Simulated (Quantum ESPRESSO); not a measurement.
# MnBr2 (P-3m1) in Quantum ESPRESSO: band structure with r2SCAN

Aim: the band structure of MnBr2 with r2SCAN.

Program: Quantum ESPRESSO 7.5. These are calculated values, not measurements. Logs are shortened: lines on timing, memory, paths and dates and some standing lists are left out, and cuts for length are marked.

## Step 1: The crystal as given

The structure is trigonal, space group P-3m1 (No. 164). The conventional cell has a = 3.820 Å, b = 3.820 Å, c = 6.190 Å, α = 90.00°, β = 90.00°, γ = 120.00°. Around Br (site symmetry 3m) lie 3 Mn at 2.69 Å. Mn (site symmetry -3m) is surrounded by 6 Br at 2.69 Å.

## Step 2: Band structure, r2SCAN, collinear spin, ferromagnetic start

The input, pw.in:

```
&CONTROL
  calculation = 'scf'
  prefix = 'pwscf'
  outdir = './tmp'
  pseudo_dir = './pseudo'
  tprnfor = .true.
  disk_io = 'low'
/
&SYSTEM
  ibrav = 0
  celldm(1) = 8
  nat = 3
  ntyp = 2
  ecutwfc = 70
  nbnd = 25
  input_dft = 'r2scan'
  occupations = 'smearing'
  smearing = 'fd'
  degauss = 0.00367493
  nspin = 2
  starting_magnetization(1) = 0
  starting_magnetization(2) = 0.2667
  nosym = .true.
/
&ELECTRONS
  conv_thr = 1d-08
  electron_maxstep = 120
  mixing_beta = 0.3
/
ATOMIC_SPECIES
Br    79.9040 Br_ONCV_PBE-1.2.upf
Mn    54.9380 Mn_ONCV_PBE-1.2.upf
CELL_PARAMETERS alat
  0.9023442245088   0.0000000000000   0.0000000000000
 -0.4511721122544   0.7814530213931   0.0000000000000
  0.0000000000000   0.0000000000000   1.4621755889292
ATOMIC_POSITIONS crystal
Br     0.6666666667    0.3333333333    0.7500000000
Br     0.3333333333    0.6666666667    0.2500000000
Mn     0.0000000000    0.0000000000    0.0000000000
K_POINTS automatic
6 6 4 0 0 0
```

The input, bands.in:

```
&CONTROL
  calculation = 'bands'
  prefix = 'pwscf'
  outdir = './tmp'
  pseudo_dir = './pseudo'
  disk_io = 'low'
  verbosity = 'high'
/
&SYSTEM
  ibrav = 0
  celldm(1) = 8
  nat = 3
  ntyp = 2
  ecutwfc = 70
  nbnd = 25
  input_dft = 'r2scan'
  occupations = 'smearing'
  smearing = 'fd'
  degauss = 0.00367493
  nspin = 2
  starting_magnetization(1) = 0
  starting_magnetization(2) = 0.2667
  nosym = .true.
/
&ELECTRONS
  conv_thr = 1d-08
  electron_maxstep = 120
  mixing_beta = 0.3
  diago_full_acc = .true.
  startingwfc = 'random'
/
ATOMIC_SPECIES
Br    79.9040 Br_ONCV_PBE-1.2.upf
Mn    54.9380 Mn_ONCV_PBE-1.2.upf
CELL_PARAMETERS alat
  0.9023442245088   0.0000000000000   0.0000000000000
 -0.4511721122544   0.7814530213931   0.0000000000000
  0.0000000000000   0.0000000000000   1.4621755889292
ATOMIC_POSITIONS crystal
Br     0.6666666667    0.3333333333    0.7500000000
Br     0.3333333333    0.6666666667    0.2500000000
Mn     0.0000000000    0.0000000000    0.0000000000
K_POINTS crystal
60
 0.0000000000  0.0000000000  0.0000000000 1
 0.0714285714  0.0000000000  0.0000000000 1
 0.1428571429  0.0000000000  0.0000000000 1
 0.2142857143  0.0000000000  0.0000000000 1
 0.2857142857  0.0000000000  0.0000000000 1
 0.3571428571  0.0000000000  0.0000000000 1
 0.4285714286  0.0000000000  0.0000000000 1
 0.5000000000  0.0000000000  0.0000000000 1
 0.4583333333  0.0833333333  0.0000000000 1
 0.4166666667  0.1666666667  0.0000000000 1
 0.3750000000  0.2500000000  0.0000000000 1
 0.3333333333  0.3333333333  0.0000000000 1
 0.2962962963  0.2962962963  0.0000000000 1
 0.2592592593  0.2592592593  0.0000000000 1
 0.2222222222  0.2222222222  0.0000000000 1
 0.1851851852  0.1851851852  0.0000000000 1
 0.1481481481  0.1481481481  0.0000000000 1
 0.1111111111  0.1111111111  0.0000000000 1
 0.0740740741  0.0740740741  0.0000000000 1
 0.0370370370  0.0370370370  0.0000000000 1
 0.0000000000  0.0000000000  0.0000000000 1
 0.0000000000  0.0000000000  0.1250000000 1
 0.0000000000  0.0000000000  0.2500000000 1
 0.0000000000  0.0000000000  0.3750000000 1
 0.0000000000  0.0000000000  0.5000000000 1
 0.0625000000  0.0000000000  0.5000000000 1
 0.1250000000  0.0000000000  0.5000000000 1
 0.1875000000  0.0000000000  0.5000000000 1
 0.2500000000  0.0000000000  0.5000000000 1
 0.3125000000  0.0000000000  0.5000000000 1
 0.3750000000  0.0000000000  0.5000000000 1
 0.4375000000  0.0000000000  0.5000000000 1
 0.5000000000  0.0000000000  0.5000000000 1
 0.4666666667  0.0666666667  0.5000000000 1
 0.4333333333  0.1333333333  0.5000000000 1
 0.4000000000  0.2000000000  0.5000000000 1
 0.3666666667  0.2666666667  0.5000000000 1
 0.3333333333  0.3333333333  0.5000000000 1
 0.3030303030  0.3030303030  0.5000000000 1
 0.2727272727  0.2727272727  0.5000000000 1
 0.2424242424  0.2424242424  0.5000000000 1
 0.2121212121  0.2121212121  0.5000000000 1
 0.1818181818  0.1818181818  0.5000000000 1
 0.1515151515  0.1515151515  0.5000000000 1
 0.1212121212  0.1212121212  0.5000000000 1
 0.0909090909  0.0909090909  0.5000000000 1
 0.0606060606  0.0606060606  0.5000000000 1
 0.0303030303  0.0303030303  0.5000000000 1
 0.0000000000  0.0000000000  0.5000000000 1
 0.5000000000  0.0000000000  0.5000000000 1
 0.5000000000  0.0000000000  0.4000000000 1
 0.5000000000  0.0000000000  0.3000000000 1
 0.5000000000  0.0000000000  0.2000000000 1
 0.5000000000  0.0000000000  0.1000000000 1
 0.5000000000  0.0000000000  0.0000000000 1
 0.3333333333  0.3333333333  0.0000000000 1
 0.3333333333  0.3333333333  0.1250000000 1
 0.3333333333  0.3333333333  0.2500000000 1
 0.3333333333  0.3333333333  0.3750000000 1
 0.3333333333  0.3333333333  0.5000000000 1
```

Potentials or basis: SG15 PBE 1.2.

Run with:

```bash
> OMP_NUM_THREADS=1 mpirun -n 2 pw.x -nk 2 -in pw.in > pw.out
> OMP_NUM_THREADS=1 mpirun -n 2 pw.x -nk 2 -in bands.in > bands.out
```

pw.out:

```text
This program is part of the open-source Quantum ESPRESSO suite
     for quantum simulation of materials; please cite
         "P. Giannozzi et al., J. Phys.:Condens. Matter 21 395502 (2009);
         "P. Giannozzi et al., J. Phys.:Condens. Matter 29 465901 (2017);
         "P. Giannozzi et al., J. Chem. Phys. 152 154105 (2020);
     in publications or presentations arising from this work. More details at

     IMPORTANT: XC functional enforced from input :
     Exchange-correlation= R2SCAN
                           (   0   0   0   0   0 497 498)
     Any further DFT definition will be discarded
     Please, verify this is what you really want

     K-points division:     npool     =       2
     Subspace diagonalization in iterative solution of the eigenvalue problem:
     a serial algorithm will be used

     G-vector sticks info
     --------------------
     sticks:   dense  smooth     PW     G-vecs:    dense   smooth      PW
     Sum        1015    1015    313                41745    41745    7103

     Using Slab Decomposition

     bravais-lattice index     =            0
     lattice parameter (alat)  =       8.0000  a.u.
     unit-cell volume          =     527.8914 (a.u.)^3
     number of atoms/cell      =            3
     number of atomic types    =            2
     number of electrons       =        29.00
     number of Kohn-Sham states=           25
     kinetic-energy cutoff     =      70.0000  Ry
     charge density cutoff     =     280.0000  Ry
     scf convergence threshold =      1.0E-08
     mixing beta               =       0.3000
     number of iterations used =            8  plain     mixing
     Exchange-correlation= R2SCAN
                           (   0   0   0   0   0 497 498)

     celldm(1)=   8.000000  celldm(2)=   0.000000  celldm(3)=   0.000000
     celldm(4)=   0.000000  celldm(5)=   0.000000  celldm(6)=   0.000000

     crystal axes: (cart. coord. in units of alat)
               a(1) = (   0.902344   0.000000   0.000000 )
               a(2) = (  -0.451172   0.781453   0.000000 )
               a(3) = (   0.000000   0.000000   1.462176 )

     reciprocal axes: (cart. coord. in units 2 pi/alat)
               b(1) = (  1.108225  0.639834 -0.000000 )
               b(2) = (  0.000000  1.279667  0.000000 )
               b(3) = (  0.000000 -0.000000  0.683912 )

     PseudoPot. # 1 for Br read from file:
     Br_ONCV_PBE-1.2.upf
     Pseudo is Norm-conserving, Zval =  7.0
     Generated using ONCVPSP code by D. R. Hamann
     Using radial grid of  602 points,  6 beta functions with:
                l(1) =   0
                l(2) =   0
                l(3) =   1
                l(4) =   1
                l(5) =   2
                l(6) =   2

     PseudoPot. # 2 for Mn read from file:
     Mn_ONCV_PBE-1.2.upf
     Pseudo is Norm-conserving, Zval = 15.0
     Generated using ONCVPSP code by D. R. Hamann
     Using radial grid of  602 points,  6 beta functions with:
                l(1) =   0
                l(2) =   0
                l(3) =   1
                l(4) =   1
                l(5) =   2
                l(6) =   2

     atomic species   valence    mass     pseudopotential
     Br                7.00    79.90400     Br( 1.00)
     Mn               15.00    54.93800     Mn( 1.00)

     Starting magnetic structure
     atomic species   magnetization
     Br              0.000
     Mn              0.267

     No symmetry found

   Cartesian axes

     site n.     atom                  positions (alat units)
         1        Br     tau(   1) = (   0.4511721   0.2604843   1.0966317  )
         2        Br     tau(   2) = (  -0.0000000   0.5209687   0.3655439  )
         3        Mn     tau(   3) = (   0.0000000   0.0000000   0.0000000  )

     number of k points=    76  Fermi-Dirac smearing, width (Ry)=  0.0037
                       cart. coord. in units 2pi/alat
        k(    1) = (   0.0000000   0.0000000   0.0000000), wk =   0.0069444
        k(    2) = (   0.0000000   0.0000000   0.1709781), wk =   0.0138889
        k(    3) = (   0.0000000   0.0000000  -0.3419562), wk =   0.0069444
        k(    4) = (   0.0000000   0.2132779   0.0000000), wk =   0.0138889
        k(    5) = (   0.0000000   0.2132779   0.1709781), wk =   0.0138889
        k(    6) = (   0.0000000   0.2132779  -0.3419562), wk =   0.0138889
[... 68 lines left out ...]
        k(   75) = (  -0.5541123  -0.9597506   0.1709781), wk =   0.0138889
        k(   76) = (  -0.5541123  -0.9597506  -0.3419562), wk =   0.0069444

     Dense  grid:    41745 G-vectors     FFT dimensions: (  40,  40,  64)

     WARNING: libxc functional with ID  497 depends
      on external parameters: check the user_guide of
      QE if you need to modify them or to check their
      default values.

     WARNING: libxc functional with ID  498 depends
      on external parameters: check the user_guide of
      QE if you need to modify them or to check their
      default values.
     Generating pointlists ...
     new r_m :   0.2625 (alat units)  2.1002 (a.u.) for type    1
     new r_m :   0.2625 (alat units)  2.1002 (a.u.) for type    2

     Initial potential from superposition of free atoms

     starting charge      28.9256, renormalised to      29.0000
     Starting wfcs are random

     Self-consistent Calculation

     iteration #  1     ecut=    70.00 Ry     beta= 0.30
     Davidson diagonalization with overlap
     ethr =  1.00E-02,  avg # of iterations = 12.9

     total energy              =    -253.19041377 Ry
     estimated scf accuracy    <       8.95565347 Ry

     total magnetization       =     5.00 Bohr mag/cell
     absolute magnetization    =     5.00 Bohr mag/cell

     iteration #  2     ecut=    70.00 Ry     beta= 0.30
     Davidson diagonalization with overlap
     ethr =  1.00E-02,  avg # of iterations =  1.0

     total energy              =    -253.35106611 Ry
     estimated scf accuracy    <       4.29910798 Ry

     total magnetization       =     5.00 Bohr mag/cell
     absolute magnetization    =     5.00 Bohr mag/cell

     iteration #  3     ecut=    70.00 Ry     beta= 0.30
     Davidson diagonalization with overlap
     ethr =  1.00E-02,  avg # of iterations =  1.0

     total energy              =    -253.37451330 Ry
     estimated scf accuracy    <       0.03289755 Ry

     total magnetization       =     5.00 Bohr mag/cell
     absolute magnetization    =     5.00 Bohr mag/cell

     iteration #  4     ecut=    70.00 Ry     beta= 0.30
     Davidson diagonalization with overlap
     ethr =  1.13E-04,  avg # of iterations =  6.5

     total energy              =    -253.38485270 Ry
     estimated scf accuracy    <       0.01680324 Ry

     total magnetization       =     5.00 Bohr mag/cell
     absolute magnetization    =     5.00 Bohr mag/cell

     iteration #  5     ecut=    70.00 Ry     beta= 0.30
     Davidson diagonalization with overlap
     ethr =  5.79E-05,  avg # of iterations =  1.5

     total energy              =    -253.38556905 Ry
     estimated scf accuracy    <       0.01026938 Ry

     total magnetization       =     5.00 Bohr mag/cell
     absolute magnetization    =     5.00 Bohr mag/cell

     iteration #  6     ecut=    70.00 Ry     beta= 0.30
     Davidson diagonalization with overlap
     ethr =  3.54E-05,  avg # of iterations =  1.9

     total energy              =    -253.38592381 Ry
     estimated scf accuracy    <       0.00023120 Ry

     total magnetization       =     5.00 Bohr mag/cell
     absolute magnetization    =     5.00 Bohr mag/cell

     iteration #  7     ecut=    70.00 Ry     beta= 0.30
     Davidson diagonalization with overlap
     c_bands:  1 eigenvalues not converged
     c_bands:  1 eigenvalues not converged
     c_bands:  1 eigenvalues not converged
     c_bands:  1 eigenvalues not converged
     c_bands:  1 eigenvalues not converged
     c_bands:  1 eigenvalues not converged
     c_bands:  1 eigenvalues not converged
     c_bands:  2 eigenvalues not converged
     c_bands:  1 eigenvalues not converged
     c_bands:  1 eigenvalues not converged
     ethr =  7.97E-07,  avg # of iterations = 10.5

     total energy              =    -253.38613537 Ry
     estimated scf accuracy    <       0.00005021 Ry

     total magnetization       =     5.00 Bohr mag/cell
     absolute magnetization    =     5.00 Bohr mag/cell

     iteration #  8     ecut=    70.00 Ry     beta= 0.30
     Davidson diagonalization with overlap
     c_bands:  1 eigenvalues not converged
     ethr =  1.73E-07,  avg # of iterations =  2.8

     total energy              =    -253.38614783 Ry
     estimated scf accuracy    <       0.00001743 Ry

     total magnetization       =     5.00 Bohr mag/cell
     absolute magnetization    =     5.00 Bohr mag/cell

     iteration #  9     ecut=    70.00 Ry     beta= 0.30
     Davidson diagonalization with overlap
     ethr =  6.01E-08,  avg # of iterations =  3.5

     total energy              =    -253.38615213 Ry
     estimated scf accuracy    <       0.00000282 Ry

     total magnetization       =     5.00 Bohr mag/cell
     absolute magnetization    =     5.00 Bohr mag/cell

     iteration # 10     ecut=    70.00 Ry     beta= 0.30
     Davidson diagonalization with overlap
     ethr =  9.73E-09,  avg # of iterations =  4.0

     total energy              =    -253.38615289 Ry
     estimated scf accuracy    <       0.00000156 Ry

     total magnetization       =     5.00 Bohr mag/cell
     absolute magnetization    =     5.00 Bohr mag/cell

     iteration # 11     ecut=    70.00 Ry     beta= 0.30
     Davidson diagonalization with overlap
     ethr =  5.37E-09,  avg # of iterations =  1.2

     total energy              =    -253.38615304 Ry
     estimated scf accuracy    <       0.00000009 Ry

     total magnetization       =     5.00 Bohr mag/cell
     absolute magnetization    =     5.00 Bohr mag/cell

     iteration # 12     ecut=    70.00 Ry     beta= 0.30
     Davidson diagonalization with overlap
     ethr =  3.05E-10,  avg # of iterations =  5.4

     total energy              =    -253.38615312 Ry
     estimated scf accuracy    <       0.00000007 Ry

     total magnetization       =     5.00 Bohr mag/cell
     absolute magnetization    =     5.00 Bohr mag/cell

     iteration # 13     ecut=    70.00 Ry     beta= 0.30
     Davidson diagonalization with overlap
     ethr =  2.34E-10,  avg # of iterations =  1.0

     Magnetic moment per site  (integrated on atomic sphere of radius R)
     atom   1 (R=0.263)  charge=  5.2748  magn=  0.0895
     atom   2 (R=0.263)  charge=  5.2748  magn=  0.0895
     atom   3 (R=0.263)  charge= 13.2576  magn=  4.5449

     End of self-consistent calculation

     Number of k-points >= 100: set verbosity='high' to print the bands.

     the Fermi energy is     5.9388 ev

!    total energy              =    -253.38615312 Ry
     estimated scf accuracy    <          3.6E-09 Ry
     smearing contrib. (-TS)   =      -0.00000000 Ry
     internal energy E=F+TS    =    -253.38615312 Ry

     The total energy is F=E-TS. E is the sum of the following terms:
     one-electron contribution =    -180.89656460 Ry
     hartree contribution      =      97.22452223 Ry
     xc contribution           =     -32.78551454 Ry
     ewald contribution        =    -136.92859621 Ry

     total magnetization       =     5.00 Bohr mag/cell
     absolute magnetization    =     5.00 Bohr mag/cell

     convergence has been achieved in  13 iterations

     Forces acting on atoms (cartesian axes, Ry/au):

     atom    1 type  1   force =    -0.00000019    0.00000015    0.00628340
     atom    2 type  1   force =     0.00000006    0.00000027   -0.00628358
     atom    3 type  2   force =     0.00000013   -0.00000042    0.00000018

     Total force =     0.008886     Total SCF correction =     0.000003

=------------------------------------------------------------------------------=
   JOB DONE.
=------------------------------------------------------------------------------=
```

Wall time 21 min (2 MPI ranks of Arm Neoverse V1, shared host); peak memory 0.62 GiB.

Results:

```
Free energy                                           : -3447.4942 eV
Largest force                                         : 0.162 eV/Å
Band gap on the k mesh                                : 2.88 eV, indirect (least direct gap 2.99 eV)
Band gap along the path                               : 2.88 eV, indirect (least direct gap 2.99 eV)
Net moment                                            : 5.00 μB per cell
Absolute moment                                       : 5.00 μB per cell
Site moments                                          : Br +0.09; Mn +4.54 μB
Valence electrons inside the program's atomic spheres : Br 5.27; Mn 13.26
```

Forces in eV/Å, atoms in the order of the input:
```
Br   0.000  0.000  0.162
Br   0.000  0.000 -0.162
Mn   0.000  0.000  0.000
```

Levels at the corners of the path, in eV from the valence-band top:
Spin up:
```tsv
point	band 13	band 14	band 15	band 16	band 17	band 18	band 19	band 20	band 21	band 22
Γ	-1.14	-1.14	-1.01	-0.14	-0.14	3.65	5.52	8.78	8.78	10.79
M	-2.67	-2.38	-2.37	-0.50	-0.11	4.98	6.21	7.33	8.72	9.45
K	-2.65	-2.07	-2.07	-0.94	-0.94	5.06	8.35	8.35	8.90	10.06
Γ	-1.14	-1.14	-1.01	-0.14	-0.14	3.65	5.52	8.78	8.78	10.79
A	-2.23	-1.27	-1.27	0.00	0.00	5.12	5.56	8.57	8.57	9.89
L	-2.42	-2.13	-2.06	-0.38	-0.35	4.63	5.83	7.74	8.34	9.65
H	-2.64	-2.31	-2.31	-0.29	-0.29	5.99	6.99	6.99	8.94	9.80
A	-2.23	-1.27	-1.27	0.00	0.00	5.12	5.56	8.57	8.57	9.89
L	-2.42	-2.13	-2.06	-0.38	-0.35	4.63	5.83	7.74	8.34	9.65
M	-2.67	-2.38	-2.37	-0.50	-0.11	4.98	6.21	7.33	8.72	9.45
K	-2.65	-2.07	-2.07	-0.94	-0.94	5.06	8.35	8.35	8.90	10.06
H	-2.64	-2.31	-2.31	-0.29	-0.29	5.99	6.99	6.99	8.94	9.80
```
Spin down:
```csv
point,band 9,band 10,band 11,band 12,band 13,band 14,band 15,band 16
Γ,-1.93,-1.00,-1.00,-0.86,3.45,3.45,3.54,4.36
M,-2.75,-2.21,-2.16,-1.86,2.88,4.05,4.09,4.65
K,-3.29,-2.60,-2.40,-2.40,3.70,3.92,3.92,4.41
Γ,-1.93,-1.00,-1.00,-0.86,3.45,3.45,3.54,4.36
A,-1.83,-1.83,-1.13,-1.13,3.44,3.44,3.52,4.48
L,-2.09,-2.09,-1.97,-1.89,2.94,4.04,4.10,4.50
H,-3.68,-3.02,-1.81,-1.81,3.78,3.85,3.85,4.65
A,-1.83,-1.83,-1.13,-1.13,3.44,3.44,3.52,4.48
L,-2.09,-2.09,-1.97,-1.89,2.94,4.04,4.10,4.50
M,-2.75,-2.21,-2.16,-1.86,2.88,4.05,4.09,4.65
K,-3.29,-2.60,-2.40,-2.40,3.70,3.92,3.92,4.41
H,-3.68,-3.02,-1.81,-1.81,3.78,3.85,3.85,4.65
```

Caveat: the potentials were made for another functional, which shifts forces and pressure; some levels on the path didn't converge; the cell's inner coordinates are idealised or old, which leaves forces on the atoms. r2SCAN opens gaps a little over a GGA but as a rule still falls short of measured ones.
